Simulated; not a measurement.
Input for the program (plane-wave DFT, PAW):

```yaml
crystal:
  lattice:
    - [0.0, 2.82315, 2.82315]
    - [2.82315, 0.0, 2.82315]
    - [2.82315, 2.82315, 0.0]
  atoms:
    - { symbol: Sn, position: [0.5, 0.5, 0.5] }
    - { symbol: S, position: [0.0, 0.0, 0.0] }
basis:
  ecutwfc: 420
kpoints:
  mp_grid: { grid: [8, 8, 8] }
hamiltonian:
  xc: pbesol
scf:
  occupations: { method: gaussian, width: 0.02 }
output:
  forces: true
  stress: true
  eigenvalues: true
```

Launched with
```bash
dft run input.yaml --threads 1 --pin off --max-ram 1331MiB --backend cpu --events-out ev --progress --plain --runs-dir out
```

Theory: DFT PBEsol, scalar-relativistic, plane waves, PAW.

From the run's log, abridged (iterations and final results):

```
SCF iter   1: F=—  HF=-6835.552969 eV  |F-HF|=—  |Δ(HF+E_count)|=         —  Δρ=5.34e-3  dr2=2.22e-2  ethr=1.77e-3  ⟨swp⟩=6.2  Hψ=2428  notcnv=0
SCF iter   2: F=—  HF=-6835.545632 eV  |F-HF|=—  |Δ(HF+E_count)|=   7.34e-3  Δρ=2.24e-3  dr2=3.99e-3  ethr=1.11e-4  ⟨swp⟩=2.0  Hψ=775  notcnv=0
SCF iter   3: F=—  HF=-6835.544498 eV  |F-HF|=—  |Δ(HF+E_count)|=   1.13e-3  Δρ=4.01e-4  dr2=8.90e-5  ethr=2.00e-5  ⟨swp⟩=2.1  Hψ=649  notcnv=0
SCF iter   4: F=—  HF=-6835.544498 eV  |F-HF|=—  |Δ(HF+E_count)|=   7.24e-7  Δρ=3.99e-4  dr2=5.88e-5  ethr=4.45e-7  ⟨swp⟩=2.0  Hψ=710  notcnv=0
SCF iter   5: F=—  HF=-6835.544459 eV  |F-HF|=—  |Δ(HF+E_count)|=   4.00e-5  Δρ=8.33e-5  dr2=2.56e-6  ethr=2.94e-7  ⟨swp⟩=2.0  Hψ=668  notcnv=0
SCF iter   6: F=-6835.544457 eV  HF=-6835.544457 eV  |F-HF|=5.45e-8  |Δ(HF+E_count)|=   1.59e-6  Δρ=1.03e-5  dr2=4.75e-8  ethr=5.00e-10  ⟨swp⟩=4.1  Hψ=1947  notcnv=0
SCF 1 converged in 6 iterations: F = -6835.544457 eV  dr2 = 4.75e-8
SCF converged after 6 iterations
Free energy (F): -6835.544457 eV
Harris-Foulkes:  -6835.544457 eV  (|F-HF|=5.45e-8)
Internal energy: -6835.544457 eV  (E = F + TS)
E sigma→0 (E₀):  -6835.544457 eV
Fermi energy:    9.941811 eV
--- Per-component energies (eV) ---
  E_band       = -82.040970
  E_kinetic    = 293.271848
  E_local      = -995.798934  (includes V_loc(G=0)·N_el)
  E_nonlocal   = -2.101744
  E_hartree    = 581.076189
  E_xc         = -477.034480
  E_vxc        = -186.045066  (∫ρ·V_xc dr)
  E_paw        = -4645.506646  (= ΣΔE_a)
  E_vpaw       = -353.509080  (= ΣTr[D̂ρ^β])
  E_aug_tail   = 0.000001  (compensation charges beyond the density's cutoff)
  E_ewald      = -1589.797479
  E_core_change = 0.346789  (= ΣΔE_core)
  E_smearing   =  0.000000  (= −TS)
--- Forces (eV/Å), atoms counted from 1 ---
  atom   1  Sn     0.00000000     0.00000000     0.00000000
  atom   2  S      0.00000000     0.00000000     0.00000000
--- Stress (GPa, compression-positive) ---
        3.321122       0.000000       0.000000
        0.000000       3.321122       0.000000
        0.000000       0.000000       3.321122
  P = ⅓ Tr σ = 3.3211 GPa (33.211 kbar)
--- Band table (eV; the first three rows and the last of 29) ---
  k-point 0: bands = ["-11.8357", "-11.8357", "-11.8357", "-11.8329", "-11.8329", "-4.9310", "5.1668", "6.8514", "6.8514", "6.8514", "14.8717", "14.8717", "14.8717", "15.4279"]
  k-point 1: bands = ["-11.8361", "-11.8361", "-11.8351", "-11.8308", "-11.8308", "-4.7858", "4.1793", "6.8712", "6.8712", "7.6870", "13.5565", "13.7945", "13.7945", "15.7430"]
  k-point 2: bands = ["-11.8417", "-11.8417", "-11.8337", "-11.8211", "-11.8211", "-4.3847", "2.7011", "6.9381", "6.9381", "8.7051", "12.0999", "12.3970", "12.3970", "16.0484"]
  k-point 28: bands = ["-11.8754", "-11.8303", "-11.8250", "-11.8250", "-11.7981", "-3.1138", "2.4527", "4.0823", "4.0823", "8.6792", "11.4953", "14.1760", "14.1760", "17.6253"]
```

The calculation finished and met its thresholds.

Cost: the PBEsol single point behind this (2 atoms in its input) needed 3.4 s (wall time) on one thread (processor not recorded). The program was a development build.
